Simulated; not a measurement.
The calculation used DFT PBE, scalar-relativistic, plane waves, PAW. Settings: cutoff 420 eV, Γ-centred meshes spaced at most about 0.3 Å⁻¹, and about 0.25 Å⁻¹ or finer for metals (2π included), Gaussian smearing. No spin polarisation.

Temperature and zero-point effects are left out.

Two forms of BW₂ were relaxed alike.

1.

```
CELL_PARAMETERS angstrom
-2.78976 2.78976 2.39557
2.78976 -2.78976 2.39557
2.78976 2.78976 -2.39557
ATOMIC_POSITIONS crystal
B 0.25000 0.25000 0.00000
B 0.75000 0.75000 0.00000
W 0.67013 0.17013 0.84025
W 0.17013 0.32987 0.50000
W 0.32987 0.82987 0.15974
W 0.82987 0.67013 0.50000
```

2.

```
CELL_PARAMETERS angstrom
3.16489 0.00000 0.00000
0.00000 3.16489 0.00000
0.00000 0.00000 7.85791
ATOMIC_POSITIONS crystal
B 0.00000 0.50000 0.86591
B 0.50000 0.00000 0.13409
W 0.00000 0.50000 0.58915
W 0.50000 0.00000 0.41085
W 0.00000 0.50000 0.14263
W 0.50000 0.00000 0.85737
```

Question: Which is lower in energy, and by how much?

Answer: Cell 1 is lower, by 243 meV/atom. Cell 1 has space group I4/mcm (No. 140), 12.4 Å³/atom and no gap on its mesh; cell 2 has space group P4/nmm (No. 129), 13.1 Å³/atom and no gap. Counting B atoms around W (those within 1.25 times the shortest such distance or 1.15 times the sum of covalent radii; a slash parts the counts of unlike sites), cell 1 has W 4 and cell 2 has W 1/5. The denser one is the lower, and pressure would at first widen the difference. In cell 1, B has 8 W at 2.39 Å and 2 B at 2.40 Å; W has 4 B at 2.39 Å, 3 W at 2.68–2.71 Å and 8 W at 2.93–3.06 Å. In cell 2, around B lie 6 W at 2.17–2.24 Å; around W on its first site lie 1 B at 2.17 Å, 4 W at 2.64 Å, 8 W at 3.07–3.16 Å and 1 W at 3.51 Å; W on its second site is surrounded by 5 B at 2.17–2.24 Å, 12 W at 3.07–3.17 Å and 1 W at 3.51 Å. Origin: cell 1, reached from a cell as deposited in COD, among other starts; cell 2, invented.

Spin–orbit coupling, which can matter for W, is left out. Cells relaxed within their symmetry can be saddle points.
